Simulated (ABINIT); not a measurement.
The system is NiH2O2.

```
CELL_PARAMETERS angstrom
3.12680 0.00000 0.00000
-1.56340 2.70789 0.00000
0.00000 0.00000 4.60600
ATOMIC_POSITIONS crystal
Ni 0.00000 0.00000 0.00000
O 0.66667 0.33333 0.78470
O 0.33333 0.66667 0.21530
H 0.66667 0.33333 0.54630
H 0.33333 0.66667 0.45370
```

Base run:

| Quantity | Value |
| --- | --- |
| Program | ABINIT 10.8.3 (patched build) |
| Functional | PBEsol |
| Potentials or basis | JTH PAW PBE v2.0 |
| Cutoff | 1116 eV |
| k mesh | 10 × 10 × 6 |
| Occupations | fermi-dirac, width 0.05 eV |
| Spin | collinear spin, ferromagnetic start |
| Starting moments | [1.0, 0.0, 0.0, 0.0, 0.0] μB |

Its results: band gap on the k mesh none (metal or under the smearing width); pressure -13.4 GPa; net moment 0.00 μB per cell; largest force 2.952 eV/Å.

Question: The run is repeated on the same cell with these changes: moments at the start from [1.0, 0.0, 0.0, 0.0, 0.0] to [2.5, 0.0, 0.0, 0.0, 0.0]. What comes out?

Answer: Band gap on the k mesh 0.75 eV, indirect (least direct gap 1.15 eV); pressure -12.8 GPa; net moment 2.00 μB per cell; site moments Ni +1.58; O +0.16; H +0.00 μB; largest force 3.362 eV/Å.

Caveats: the PAW data sets were made with another functional, which shifts forces and pressure a little; the atomic spheres overlap; small starting moments can end in a higher magnetic state in this program (some runs); semilocal functionals often make such compounds metallic where correlation or magnetic order opens a gap, which also shifts bond lengths (some runs); a cell with one magnetic atom can't hold antiferromagnetic order, which such compounds often take (some runs).

A k mesh can miss the band edges.

Of two timed runs behind this (PBEsol single point; inputs of 5 atoms), the shorter took 2.7 min of wall time and the longer 2.9 min, on 4 MPI ranks of AMD EPYC 7R43 (Zen 3). Launch command: `mpirun --bind-to none -np 4 abinit run.abi > log 2>&1`. The hosts were shared with other jobs, which can slow a run.
